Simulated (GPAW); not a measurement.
Input of a GPAW 26.7.0 run:

The input run.py:

```python
from ase.dft.bandgap import bandgap
from ase.io import read, write
from ase.units import Bohr, GPa
from gpaw import GPAW, PW
from gpaw.elf import elf_from_dft_calculation

atoms = read('ScC.xyz')

calc = GPAW(mode=PW(800),
            xc='RPBE',
            kpts={'size': (10, 10, 10), 'gamma': True},
            occupations={'name': 'methfessel-paxton', 'order': 0, 'width': 0.1},
            nbands=17,
            convergence={'density': 1e-05, 'energy': 1e-05},
            maxiter=150,
            txt='gpaw.txt')
atoms.calc = calc
energy = atoms.get_potential_energy()
forces = atoms.get_forces()
stress = atoms.get_stress()
calc.write('gs.gpw')
write('result.traj', atoms)
print(f'Energy: {energy:.6f} eV')
print('Forces (eV/A):')
print(forces.round(4))
print('Stress (GPa):', (stress / GPa).round(3))
print('Fermi level:', round(calc.get_fermi_level(), 4), 'eV')
print(f'Gap: {bandgap(calc)[0]:.4f} eV, direct: {bandgap(calc, direct=True)[0]:.4f} eV')

# fields on the real-space grid
write('density.cube', atoms, data=calc.get_pseudo_density() * Bohr**3)
write('potential.cube', atoms, data=calc.get_electrostatic_potential())
write('elf.cube', atoms, data=elf_from_dft_calculation(calc).data)
```

ScC.xyz

```xyz
2
Lattice="0.0000000000 2.3428730000 2.3428730000 2.3428730000 0.0000000000 2.3428730000 2.3428730000 2.3428730000 0.0000000000" Properties=species:S:1:pos:R:3 pbc="T T T"
Sc     0.0000000000      0.0000000000      0.0000000000
C      2.3428730000      2.3428730000      2.3428730000
```

Potentials or basis: the program's PAW data sets (release 1.2.1) made for this functional, pw.

Launch:

```bash
$ OMP_NUM_THREADS=1 python run.py
```

**Question.** Predict the band gap on the k mesh.

**Answer.** None (metal or under the smearing width).

**Question.** Predict the pressure.

**Answer.** 2.8 GPa.

The RPBE single point behind this (2 atoms in its input) took 21 s on one thread of Intel Xeon Platinum 8488C (Sapphire Rapids). The host was shared, so the time is rough.
